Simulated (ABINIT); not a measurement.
# AlPt (Pm-3m) in ABINIT: settings compared

Aim: see how the results for AlPt move with the level of theory and the settings. Levels: PW91, WC. Tasks: single point.

Program: ABINIT 10.8.3 (patched build). These are calculated values, not measurements. Logs are shortened: lines on timing, memory, paths and dates and some standing lists are left out, and cuts for length are marked. The log counts tension as positive stress, the text compression.

## Step 1: Starting point

The structure is cubic, space group Pm-3m (No. 221). Conventional cell: a = 3.092 Å, b = 3.092 Å, c = 3.092 Å, α = 90.00°, β = 90.00°, γ = 90.00°. Pt (site symmetry m-3m) has 8 Al at 2.68 Å as nearest neighbours. Around Al (site symmetry m-3m) lie 8 Pt at 2.68 Å.

Measurements of this composition are mostly on another form, of space group No. 198.

## Step 2: Single point, PW91

Input file run.abi:

```
# Pseudopotentials
pp_dirpath "./"
pseudos "Pt.GGA_PBE-JTH.xml, Al.GGA_PBE-JTH.xml"

# Structure
acell 3*1.0 Angstrom
rprim
     3.0915460000     0.0000000000     0.0000000000
     0.0000000000     3.0915460000     0.0000000000
     0.0000000000     0.0000000000     3.0915460000
ntypat 2
znucl 78 13
natom 2
typat 1 2
xred
     0.5000000000     0.5000000000     0.5000000000
     0.0000000000     0.0000000000     0.0000000000

# Plane-wave basis
ecut 517.016339 eV
pawecutdg 38.0
pawxcdev 0

# k points
kptopt 1
ngkpt 9 9 9
nshiftk 1
shiftk 0.0 0.0 0.0

# Exchange and correlation
ixc -109134

# Bands and occupations
nband 11
occopt 3
tsmear 0.00183747

# SCF cycle
nstep 100
tolvrs 1.0e-9

# Output
iomode 3
prtwf 0
prteig 0
prtebands 0
prtden 1
prtvha 1
prtvclmb 1
prtpot 1
```

Potentials or basis: JTH PAW PBE v2.0.

Launch:

```bash
$ abinit run.abi > log 2>&1
```

run.abo:

```text
.Version 10.8.3 of ABINIT
 Symmetries : space group Pm -3 m (#221); Bravais cP (primitive cubic)
================================================================================
 Values of the parameters that define the memory need of the present run
     intxc =       0    ionmov =       0      iscf =      17    lmnmax =      18
     lnmax =       6     mgfft =      24  mpssoang =       3    mqgrid =    3001
     natom =       2  nloc_mem =       2    nspden =       1   nspinor =       1
    nsppol =       1      nsym =      48    n1xccc =       1    ntypat =       2
    occopt =       3   xclevel =       2
       mpw =         808          nfft =       13824          nkpt =          35
 PAW method is used; the additional fine FFT grid is defined by:
   mgfftf=        36    nfftf =     46656
================================================================================
================================================================================

--------------------------------------------------------------------------------
------------- Echo of variables that govern the present computation ------------
--------------------------------------------------------------------------------
 -outvars: echo values of preprocessed input variables --------
            acell      1.8897261259E+00  1.8897261259E+00  1.8897261259E+00 Bohr
              amu      1.95080000E+02  2.69815390E+01
             ecut      1.90000000E+01 Hartree
              ixc     -109134
         kptrlatt        9    0    0      0    9    0      0    0    9
          kptrlen      5.25795772E+01
            natom           2
            nband          11
            ngfft          24      24      24
          ngfftdg          36      36      36
             nkpt          35
            nstep         100
             nsym          48
           ntypat           2
           occopt           3
        pawecutdg      3.80000000E+01 Hartree
         pawxcdev           0
        prtebands           0
           prteig           0
           prtpot           1
         prtvclmb           1
           prtvha           1
            prtwf           0
            rprim      3.0915460000E+00  0.0000000000E+00  0.0000000000E+00
                       0.0000000000E+00  3.0915460000E+00  0.0000000000E+00
                       0.0000000000E+00  0.0000000000E+00  3.0915460000E+00
          spgroup         221
           tolvrs      1.00000000E-09
           tsmear      1.83747000E-03 Hartree
            typat      1  2
           useylm           1
           xangst      1.5457730000E+00  1.5457730000E+00  1.5457730000E+00
                       0.0000000000E+00  0.0000000000E+00  0.0000000000E+00
            xcart      2.9210876228E+00  2.9210876228E+00  2.9210876228E+00
                       0.0000000000E+00  0.0000000000E+00  0.0000000000E+00
             xred      5.0000000000E-01  5.0000000000E-01  5.0000000000E-01
                       0.0000000000E+00  0.0000000000E+00  0.0000000000E+00
            znucl       78.00000   13.00000

================================================================================

 chkinp: Checking input parameters for consistency.

================================================================================
== DATASET  1 ==================================================================

--- !DatasetInfo
iteration_state: {dtset: 1, }
dimensions: {natom: 2, nkpt: 35, mband: 11, nsppol: 1, nspinor: 1, nspden: 1, mpw: 808, }
cutoff_energies: {ecut:  19.0, pawecutdg:  38.0, }
electrons: {nelect:   1.30000000E+01, charge:   0.00000000E+00, occopt:   3.00000000E+00, tsmear:   1.83747000E-03, }
meta: {optdriver: 0, ionmov: 0, optcell: 0, iscf: 17, paral_kgb: 0, }
...

 Real(R)+Recip(G) space primitive vectors, cartesian coordinates (Bohr,Bohr^-1):
 R(1)=  5.8421752  0.0000000  0.0000000  G(1)=  0.1711691  0.0000000  0.0000000
 R(2)=  0.0000000  5.8421752  0.0000000  G(2)=  0.0000000  0.1711691  0.0000000
 R(3)=  0.0000000  0.0000000  5.8421752  G(3)=  0.0000000  0.0000000  0.1711691
 Unit cell volume ucvol=  1.9939935E+02 bohr^3
 Angles (23,13,12)=  9.00000000E+01  9.00000000E+01  9.00000000E+01 degrees

 Coarse grid specifications (used for wave-functions):

 getcut: wavevector=  0.0000  0.0000  0.0000  ngfft=  24  24  24
         ecut(hartree)=     19.000   => boxcut(ratio)=   2.09360

 Fine grid specifications (used for densities):

 getcut: wavevector=  0.0000  0.0000  0.0000  ngfft=  36  36  36
         ecut(hartree)=     38.000   => boxcut(ratio)=   2.22060

 getcut : COMMENT -
  Note that boxcut > 2.2 ; recall that boxcut=Gcut(box)/Gcut(sphere) = 2
  is sufficient for exact treatment of convolution.
  Such a large boxcut is a waste : you could raise ecut
  e.g. ecut=   46.845254 Hartrees makes boxcut=2

[... 42 lines left out ...]
 ETOT 14  -29.237673944191    -2.969E-10 3.443E-04 1.023E-07
 ETOT 15  -29.237673944082     1.092E-10 1.021E-04 4.897E-08
 ETOT 16  -29.237673943999     8.359E-11 2.072E-04 1.086E-08
 ETOT 17  -29.237673943982     1.621E-11 6.025E-05 3.666E-11

 At SCF step   17       nres2   =  3.67E-11 < tolvrs=  1.00E-09 =>converged.

 Cartesian components of stress tensor (hartree/bohr^3)
  sigma(1 1)=  1.07845664E-05  sigma(3 2)=  0.00000000E+00
  sigma(2 2)=  1.07845664E-05  sigma(3 1)=  0.00000000E+00
  sigma(3 3)=  1.07845664E-05  sigma(2 1)=  0.00000000E+00

--- !ResultsGS
iteration_state: {dtset: 1, }
comment   : Summary of ground state results
lattice_vectors:
- [  5.8421752,   0.0000000,   0.0000000, ]
- [  0.0000000,   5.8421752,   0.0000000, ]
- [  0.0000000,   0.0000000,   5.8421752, ]
lattice_lengths: [   5.84218,    5.84218,    5.84218, ]
lattice_angles: [ 90.000,  90.000,  90.000, ] # degrees, (23, 13, 12)
lattice_volume:   1.9939935E+02
convergence: {deltae:  1.621E-11, res2:  3.666E-11, residm:  6.025E-05, diffor: null, }
etotal    :  -2.92376739E+01
entropy   :   0.00000000E+00
fermie    :   3.72367396E-01
cartesian_stress_tensor: # hartree/bohr^3
- [  1.07845664E-05,   0.00000000E+00,   0.00000000E+00, ]
- [  0.00000000E+00,   1.07845664E-05,   0.00000000E+00, ]
- [  0.00000000E+00,   0.00000000E+00,   1.07845664E-05, ]
pressure_GPa:  -3.1729E-01
xred      :
- [  5.0000E-01,   5.0000E-01,   5.0000E-01, Pt]
- [  0.0000E+00,   0.0000E+00,   0.0000E+00, Al]
cartesian_forces: # hartree/bohr
- [ -0.00000000E+00,  -0.00000000E+00,  -0.00000000E+00, ]
- [ -0.00000000E+00,  -0.00000000E+00,  -0.00000000E+00, ]
force_length_stats: {min:   0.00000000E+00, max:   0.00000000E+00, mean:   0.00000000E+00, }
...

 Integrated electronic density in atomic spheres:
 ------------------------------------------------
 Atom  Sphere_radius  Integrated_density
    1        2.51622          8.71206097
    2        1.90363          0.72306198

================================================================================

 ----iterations are completed or convergence reached----

 Mean square residual over all n,k,spin=   39.689E-08; max=  60.252E-06
 reduced coordinates (array xred) for    2 atoms
       0.500000000000      0.500000000000      0.500000000000
       0.000000000000      0.000000000000      0.000000000000
 rms dE/dt=  0.0000E+00; max dE/dt=  0.0000E+00; dE/dt below (all hartree)
    1       0.000000000000      0.000000000000      0.000000000000
    2       0.000000000000      0.000000000000      0.000000000000

 cartesian coordinates (angstrom) at end:
    1      1.54577300000000     1.54577300000000     1.54577300000000
    2      0.00000000000000     0.00000000000000     0.00000000000000

 cartesian forces (hartree/bohr) at end:
    1     -0.00000000000000    -0.00000000000000    -0.00000000000000
    2     -0.00000000000000    -0.00000000000000    -0.00000000000000
 frms,max,avg= 0.0000000E+00 0.0000000E+00   0.000E+00  0.000E+00  0.000E+00 h/b

 cartesian forces (eV/Angstrom) at end:
    1     -0.00000000000000    -0.00000000000000    -0.00000000000000
    2     -0.00000000000000    -0.00000000000000    -0.00000000000000
 frms,max,avg= 0.0000000E+00 0.0000000E+00   0.000E+00  0.000E+00  0.000E+00 e/A
 length scales=  1.889726125908  1.889726125908  1.889726125908 bohr
              =  1.000000000000  1.000000000000  1.000000000000 angstroms
 Fermi (or HOMO) energy (hartree) =   0.37237   Average Vxc (hartree)=  -0.41700
 Eigenvalues (hartree) for nkpt=  35  k points:
 kpt#   1, nband= 11, wtk=  0.00137, kpt=  0.0000  0.0000  0.0000 (reduced coord)
  -0.04955    0.16959    0.16959    0.27706    0.27706    0.27706    0.51746    0.51746
   0.51746    0.70939    0.71074
      occupation numbers for kpt#   1
   2.00000    2.00000    2.00000    2.00000    2.00000    2.00000    0.00000    0.00000
   0.00000    0.00000    0.00000
 prteigrs : prtvol=0 or 1, do not print more k-points.

--- !EnergyTerms
iteration_state     : {dtset: 1, }
comment             : Components of total free energy in Hartree
kinetic             :  8.65618322552149E+00
hartree             :  4.18944265438236E+00
xc                  : -3.95372950496123E+00
Ewald energy        : -3.05863457050046E+01
psp_core            :  1.84116601904598E+00
local_psp           : -1.27941110819724E+01
PAW spherical_terms :  3.40996982867988E+00
internal            : -2.92374245643085E+01
'-kT*entropy'       : -2.54826916698789E-04
total_energy        : -2.92376793912252E+01
total_energy_eV     : -7.95597786850788E+02
...

--- !EnergyTermsDC
iteration_state     : {dtset: 1, }
comment             : '"Double-counting" decomposition of free energy'
band_energy         :  2.71711545901432E+00
Ewald energy        : -3.05863457050046E+01
psp_core            :  1.84116601904598E+00
xc_dc               : -3.69841981876304E+00
PAW spherical_terms :  4.89064928641644E-01
internal            : -2.92374191170657E+01
'-kT*entropy'       : -2.54826916698789E-04
total_energy_dc     : -2.92376739439824E+01
total_energy_dc_eV  : -7.95597638623761E+02
...

--- !EnergyTermsWithPAWCore
iteration_state     : {dtset: 1, }
comment             : 'Components of total free energy, including PAW core contributions'
Total energy        : -1.86584934296939E+04
Total energy DC     : -1.86584934242467E+04
Total energy (eV)   : -5.07723471483499E+05
Total energy DC (eV): -5.07723471335272E+05
...

 Cartesian components of stress tensor (hartree/bohr^3)
  sigma(1 1)=  1.07845664E-05  sigma(3 2)=  0.00000000E+00
  sigma(2 2)=  1.07845664E-05  sigma(3 1)=  0.00000000E+00
  sigma(3 3)=  1.07845664E-05  sigma(2 1)=  0.00000000E+00

-Cartesian components of stress tensor (GPa)         [Pressure= -3.1729E-01 GPa]
- sigma(1 1)=  3.17292897E-01  sigma(3 2)=  0.00000000E+00
- sigma(2 2)=  3.17292897E-01  sigma(3 1)=  0.00000000E+00
- sigma(3 3)=  3.17292897E-01  sigma(2 1)=  0.00000000E+00

== END DATASET(S) ==============================================================
================================================================================

 -outvars: echo values of variables after computation  --------
            acell      1.8897261259E+00  1.8897261259E+00  1.8897261259E+00 Bohr
           etotal     -2.9237673944E+01
            fcart     -0.0000000000E+00 -0.0000000000E+00 -0.0000000000E+00
                      -0.0000000000E+00 -0.0000000000E+00 -0.0000000000E+00
            rprim      3.0915460000E+00  0.0000000000E+00  0.0000000000E+00
                       0.0000000000E+00  3.0915460000E+00  0.0000000000E+00
                       0.0000000000E+00  0.0000000000E+00  3.0915460000E+00
           strten      1.0784566365E-05  1.0784566365E-05  1.0784566365E-05
                       0.0000000000E+00  0.0000000000E+00  0.0000000000E+00
           xangst      1.5457730000E+00  1.5457730000E+00  1.5457730000E+00
                       0.0000000000E+00  0.0000000000E+00  0.0000000000E+00
             xred      5.0000000000E-01  5.0000000000E-01  5.0000000000E-01
                       0.0000000000E+00  0.0000000000E+00  0.0000000000E+00
 Calculation completed.
```

Wall time 13 s (1 thread of Intel Xeon 6975P-C (Granite Rapids), shared host); peak memory 0.11 GiB.

What came out:

```yaml
Free_energy: -795.5976 eV
Pressure: -0.3 GPa
Band_gap_on_the_k_mesh: none (metal or under the smearing width)
Valence_electrons_inside_the_program's_atomic_spheres: Pt 8.71; Al 0.72
```

Caveat: the PAW data sets were made with another functional, which shifts forces and pressure a little. Spin-orbit coupling is left out, which matters for the levels of Pt.

## Step 3: Single point, WC

Edit run.abi of step 2 so:

```diff
@@ -30,3 +30,3 @@
 # Exchange and correlation
-ixc -109134
+ixc 23
```

Potentials or basis: JTH PAW PBE v2.0.

Launch:

```bash
$ abinit run.abi > log 2>&1
```

Wall time 9.9 s (1 thread of Intel Xeon 6975P-C (Granite Rapids), shared host); peak memory 0.11 GiB.

The run converged. Its results:

| Quantity | Value |
| --- | --- |
| Free energy | -795.7894 eV |
| Pressure | -4.7 GPa |
| Band gap on the k mesh | none (metal or under the smearing width) |
| Valence electrons inside the program's atomic spheres | Pt 8.70; Al 0.72 |

Levels at points of the mesh, in eV from the Fermi level:
| k point | band 3 | band 4 | band 5 | band 6 | band 7 | band 8 | band 9 | band 10 |
| --- | --- | --- | --- | --- | --- | --- | --- | --- |
| (0.00, 0.00, 0.00) | -5.53 | -2.58 | -2.58 | -2.58 | 3.95 | 3.95 | 3.95 | 9.15 |

Caveat: the PAW data sets were made with another functional, which shifts forces and pressure a little. The run has no spin-orbit coupling, so splittings on Pt are missing.
